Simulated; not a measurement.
# Ti2AlC (P6_3/mmc), work and stress of cleavage

Level of theory: DFT PBEsol, scalar-relativistic, plane waves, PAW. Settings: plane waves to 420 eV, k-mesh 15×15×3 (Γ-centred), Gaussian smearing 0.15 eV. No spin polarisation. Energies are free energies at this smearing, counted from the undisturbed cell; pressure is positive in compression.

The undisturbed cell (relaxed at this level; it needn't be the usual structure):

```xyz
8
Lattice="-3.0379 0.0000 0.0000 1.5190 -2.6309 0.0000 0.0000 0.0000 13.6365" Properties=species:S:1:pos:R:3 pbc="T T T"
Ti   -1.5190   -0.8770   12.4996
Ti    0.0000   -1.7539    5.6813
Ti    0.0000   -1.7539   10.2284
Ti   -1.5190   -0.8770    3.4101
Al   -1.5190   -0.8770    7.9549
Al    0.0000   -1.7539    1.1366
C     0.0000    0.0000   11.3640
C     0.0000    0.0000    4.5457
```

The cut lies on the cell's a–b face, a (0 0 1) plane (indices in the standard cell, whose axes needn't be the Cartesian ones shown) of area 7.99 Å², between layers 2.27 Å apart. Vector c is lengthened by d along the normal with the atoms' Cartesian places fixed: one unrelaxed cut a cell. The traction is positive where the two halves pull on each other.

```csv
d (Å),energy (J/m²),traction (GPa)
-0.30,0.48,-35.8
-0.15,0.11,-15.2
0.00,0.00,0.2
0.25,0.23,16.2
0.50,0.74,23.6
0.75,1.36,25.8
1.00,2.00,24.8
1.50,3.08,17.8
2.00,3.75,8.8
3.00,4.14,1.5
4.50,4.22,0.1
6.00,4.23,0.0
```

**Question.** What are the work of separation and the cleavage stress, and do they fit the universal binding curve?

**Answer.** The energy levels off near W ≈ 4.23 J/m² (the traction is down to 0.0 GPa), the energy of the two unrelaxed faces, 2.11 J/m² each on average. The largest sampled traction is 25.8 GPa at d = 0.75 Å, and a parabola through it and its two neighbours peaks at σ_max ≈ 25.9 GPa, d ≈ 0.80 Å. The curve E = W[1 − (1 + d/ℓ)exp(−d/ℓ)] peaks in traction at d = ℓ with σ_max = W/(eℓ); with 1 J/m² per Å = 10 GPa this W and σ_max give ℓ = 0.60 Å. A parabola through that curve at the same three d peaks at 0.60 Å, against 0.80 Å here, so the traction peaks further out than on that curve. Real crystals break at far lower stress, because cracks concentrate it, and on the plane of lowest W, which needn't be this one.

The cut is rigid; relaxing the faces lowers these energies and usually the stresses.

In a metal these slopes depend on the k mesh and the smearing.

Cost: 12 runs of about 5.6 core-minutes in all, on Arm Neoverse V2 (shared hosts).